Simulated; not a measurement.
# HfPd (Pm-3m): a series of runs, part 2 of 2

Earlier steps stand in the parts before.

**5. Relaxation of cell and atoms, RPBE+D3(BJ)**

input.yaml reads:

```yaml
crystal:
  lattice:
    - [3.30558441, 0.0, 0.0]
    - [0.0, 3.30558441, 0.0]
    - [0.0, 0.0, 3.30558441]
  atoms:
    - { symbol: Hf, position: [0.0, 0.0, 0.0] }
    - { symbol: Pd, position: [0.5, 0.5, 0.5] }
hamiltonian:
  xc: rpbe
  pseudopotentials: { kind: paw }
  dispersion: d3bj
kpoints:
  mp_grid: { grid: [8, 8, 8] }
scf:
  occupations: { method: fermi_dirac, width: 0.05 }
output:
  forces: true
  stress: true
relax:
  f_tol: 0.01
  max_steps: 40
  cell: { stress_tol: 0.05 }
```

Potentials or basis: built-in PAW.

Command:

```
$ dft run input.yaml --threads 2 --pin off --max-ram 5632MiB --backend cpu --events-out ev --progress --plain --runs-dir out
```

Log:

```text
Warning: RAYON_NUM_THREADS=2 ignored (pool sized by the plan → 2); use --threads N
Engine: dft, aarch64-unknown-linux-gnu
Pseudopotentials: kind: paw
Pseudopotential: Hf, paw, valence charge 26, recommended cutoff 420 eV (normal), Hf.paw
Pseudopotential: Pd, paw, valence charge 18, recommended cutoff 420 eV (normal), Pd.paw
Functional definition: RPBE
  parameter kappa = 0.804
  parameter beta = 0.06672455060314922
  exchange = rpbe_x(kappa = kappa, mu = beta*pi^2/3)
  correlation = pbe_c(beta = beta)
Crystal: 2 atoms, lattice volume = 36.120 Å³
Basis set: ecut = 420 eV, 739 PW (Γ), exchange–correlation on 48×48×48 points (8 copies of the dense FFT grid, shifted against one another)
Bands: 27, of which v1, the nominal top of the filled ones, is band 22 counted from 1 (21 counted from 0)
Symmetry: 48 space group operations
Space group: Pm-3m (ITA 221), of the structure as read, at distance tolerance 3.3e-5 Å
k-points: 35 of 512
Non-local potential: Hf, projectors of the file, l = 0: 3, l = 1: 2, l = 2: 2, l = 3: 3
Non-local potential: Pd, projectors of the file, l = 0: 2, l = 1: 2, l = 2: 2, l = 3: 1
PAW form: soft (Blöchl's): semilocal exchange-correlation on the pseudo side does not see the compensation charge
PAW frozen core: Hf, regenerated for the run's functional, and the local potential with it (the file was generated under x = pbe(κ = 0.804, μ = 0.2195149727645171), c = pbe(β = 0.06672455060314922))
PAW frozen core: Pd, regenerated for the run's functional, and the local potential with it (the file was generated under x = pbe(κ = 0.804, μ = 0.2195149727645171), c = pbe(β = 0.06672455060314922))
PAW one-centre angular grid: Hf, 590 points (default); XC on 64 Gauss nodes
PAW one-centre angular grid: Pd, 590 points (default); XC on 64 Gauss nodes
Initial density: superposition of atomic densities (neutral atoms: chi_scale 0, normalization atom), corrected by the library's trained network
Initial wavefunctions: pseudopotential atomic-orbital guess
Functional: x = rpbe, c = pbe(β = 0.06672455060314922)
SCF iter   1: F=—  HF=-22722.673706 eV  |F-HF|=—  |Δ(HF+E_count)|=         —  Δρ=6.06e-3  dr2=2.11e-2  ethr=1.77e-3  ⟨swp⟩=5.7  Hψ=3699  notcnv=0
[... 61 lines left out ...]
SCF converged after 8 iterations
Free energy (F): -22723.190595 eV
Harris-Foulkes:  -22723.190595 eV  (|F-HF|=7.28e-12)
Internal energy: -22723.174710 eV  (E = F + TS)
E sigma→0 (E₀):  -22723.182652 eV
Entropy (-TS):   -0.015885 eV (-7.942 meV/atom)
Fermi energy:    25.302162 eV
--- Per-component energies (eV) ---
  E_band       = 101.319464
  E_kinetic    = 950.749012
  E_local      = -6026.152082  (includes V_loc(G=0)·N_el)
  E_nonlocal   = -1031.218670
  E_hartree    = 2801.321023
  E_xc         = -475.094727
  E_vxc        = -485.371229  (∫ρ·V_xc dr)
  E_paw        = -10699.016403  (= ΣΔE_a)
  E_vpaw       = 1090.670228  (= ΣTr[D̂ρ^β])
  E_aug_tail   = 0.000238  (compensation charges beyond the density's cutoff)
  E_ewald      = -8235.026031
  E_disp       = -8.442252  (pairwise vdW)
  E_core_change = -0.294818  (= ΣΔE_core)
  E_smearing   = -0.015885  (= −TS)
  E_closure    = 0.000000  (closes the sum)
  Σ components = -22723.190595   (vs F -22723.190595, Δ=0.00e0)
--- Forces (eV/Å), atoms counted from 1 ---
  atom   1  Hf    -0.00000000    -0.00000000    -0.00000000
  atom   2  Pd    -0.00000000     0.00000000     0.00000000
  max |Σ_I F_I| component: 4.60e-29 eV/Å
--- Stress (GPa, compression-positive) ---
        0.035813      -0.000000      -0.000000
       -0.000000       0.035813      -0.000000
       -0.000000      -0.000000       0.035813
  P = ⅓ Tr σ = 0.0358 GPa (0.358 kbar)
--- Relaxed structure (4 steps of the walk, 4 accepted, 1 SCFs on fresh bases) ---
  F+E_penalty+E_count = -22723.19059487 eV   max|allowed force component| = 2.327e-29 eV/Å   (the final SCF, on the basis selected at the relaxed cell)
  cell:  # Å, volume = 30.8670 Å³
    - [3.136882949656533, -4.044452883213195e-33, -1.0271626370065257e-33]
    - [-4.044452883213195e-33, 3.136882949656533, 2.5679065925163143e-34]
    - [-1.0271626370065257e-33, 2.5679065925163143e-34, 3.136882949656533]
  atoms:
    - { symbol: Hf, position: [-3.107355643071564e-34, 4.661033464608544e-34, -3.8638407143142874e-48] }
    - { symbol: Pd, position: [0.5, 0.5, 0.5] }
```

It took 5.3 s on 2 threads of Arm Neoverse V1, shared host; peak memory 0.34 GiB.

What came out:

| Quantity | Value |
| --- | --- |
| Free energy | -22723.1906 eV |
| Relaxed volume | 15.43 Å³/atom |
| Relaxed cell | a = 3.137 Å, b = 3.137 Å, c = 3.137 Å, α = 90.00°, β = 90.00°, γ = 90.00° |
| Space group after relaxing (to 0.05 Å) | Pm-3m (No. 221) |
| Energy gained by relaxing | 259.8 meV/atom |
| Ionic steps | 5 |
| Pressure after relaxing | 0.0 GPa |

Step by step:
| step | energy change (eV) | largest force (eV/Å) | volume (Å³) |
| --- | --- | --- | --- |
| 1 | 0.0000 | 0.0000 | 36.12 |
| 2 | -0.5216 | 0.0000 | 31.09 |
| 3 | -0.5228 | 0.0000 | 30.81 |
| 4 | -0.5229 | 0.0000 | 30.87 |
| 5 | -0.5196 | 0.0000 | 30.87 |

Final structure:
```
Hf Pd
1.0
     3.13688    0.00000    0.00000
     0.00000    3.13688    0.00000
     0.00000    0.00000    3.13688
Hf Pd
1 1
Cartesian
  0.0000 0.0000 0.0000
  1.5684 1.5684 1.5684
```

Caveat: the plane-wave basis is chosen anew once the cell has moved, so the energies of steps on either side of that aren't comparable; the PAW data sets come from PBE, with cores solved anew for the run's functional, which leaves a small shift of forces and pressure.

**6. Relaxation of cell and atoms, RPBE+D4**

input.yaml: that of step 5 with these lines changed.

```diff
@@ -11,3 +11,3 @@
   pseudopotentials: { kind: paw }
-  dispersion: d3bj
+  dispersion: d4
 kpoints:
@@ -19,2 +19,6 @@
   stress: true
+  write_density: true
+  write_potential: true
+  elf: true
+  volumetric_format: npy
 relax:
```

Potentials or basis: built-in PAW.

Command:

```
$ dft run input.yaml --threads 2 --pin off --max-ram 5632MiB --backend cpu --events-out ev --progress --plain --runs-dir out
```

Wall time 6.7 s (2 threads of Arm Neoverse V1, shared host); peak memory 0.35 GiB.

It converged, with:

```yaml
Free_energy: -22716.6756 eV
Relaxed_volume: 18.33 Å³/atom
Relaxed_cell: a = 3.322 Å, b = 3.322 Å, c = 3.322 Å, α = 90.00°, β = 90.00°, γ = 90.00°
Space_group_after_relaxing_to_0.05_Å: Pm-3m (No. 221)
Energy_gained_by_relaxing: 1.9 meV/atom
Ionic_steps: 4
Pressure_after_relaxing: 0.0 GPa
Band_gap_on_the_k_mesh: none (metal or under the smearing width)
```

The path:
| step | energy change (eV) | largest force (eV/Å) | volume (Å³) |
| --- | --- | --- | --- |
| 1 | 0.0000 | 0.0000 | 36.12 |
| 2 | -0.0036 | 0.0000 | 36.69 |
| 3 | -0.0037 | 0.0000 | 36.66 |
| 4 | -0.0039 | 0.0000 | 36.66 |

Final structure:
```
Hf Pd
1.0
     3.32205    0.00000    0.00000
     0.00000    3.32205    0.00000
     0.00000    0.00000    3.32205
Hf Pd
1 1
Direct
  0.00000 0.00000 0.00000
  0.50000 0.50000 0.50000
```

Levels at points of the mesh, in eV from the Fermi level:
```
              k point  band 20  band 21  band 22  band 23  band 24  band 25
   (0.00, 0.00, 0.00)    -3.12    -3.12     0.83     0.83     4.48     4.48
  (0.00, 0.00, -0.50)    -3.28    -2.77    -0.90    -0.80     1.17     1.17
 (0.00, -0.50, -0.50)    -2.13    -1.02     0.51     0.51     1.40     3.92
(-0.50, -0.50, -0.50)    -2.09    -2.00    -2.00    -2.00     4.93     5.46
```

Caveat: the plane-wave basis is chosen anew once the cell has moved, so the energies of steps on either side of that aren't comparable; pairwise dispersion overbinds metals, which lowers pressure and volume; the PAW data sets come from PBE, with cores solved anew for the run's functional, which leaves a small shift of forces and pressure. Spin-orbit coupling is left out, which matters for the levels of Hf.

**7. The runs side by side**

```tsv
level	gap on the mesh (eV)	pressure (GPa)	relaxed volume (Å³/atom)
PBE+D4	none	0.0	18.17
PBEsol+D3(BJ)	-	0.0	17.21
PBEsol+D4	-	0.0	17.59
RPBE+D3(BJ)	-	0.0	15.43
RPBE+D4	none	0.0	18.33
```

Alike in all rows: task relaxation of cell and atoms; potentials or basis built-in PAW; no spin polarisation; cell relaxed; k mesh 8 × 8 × 8; cutoff (eV) 420; smearing fermi-dirac 0.05 eV.

Caveats: the plane-wave basis is chosen anew once the cell has moved, so the energies of steps on either side of that aren't comparable; the PAW data sets come from PBE, with cores solved anew for the run's functional, which leaves a small shift of forces and pressure (some runs); pairwise dispersion overbinds metals, which lowers pressure and volume (some runs).

Absolute energies hang on the potentials; compare differences alone.
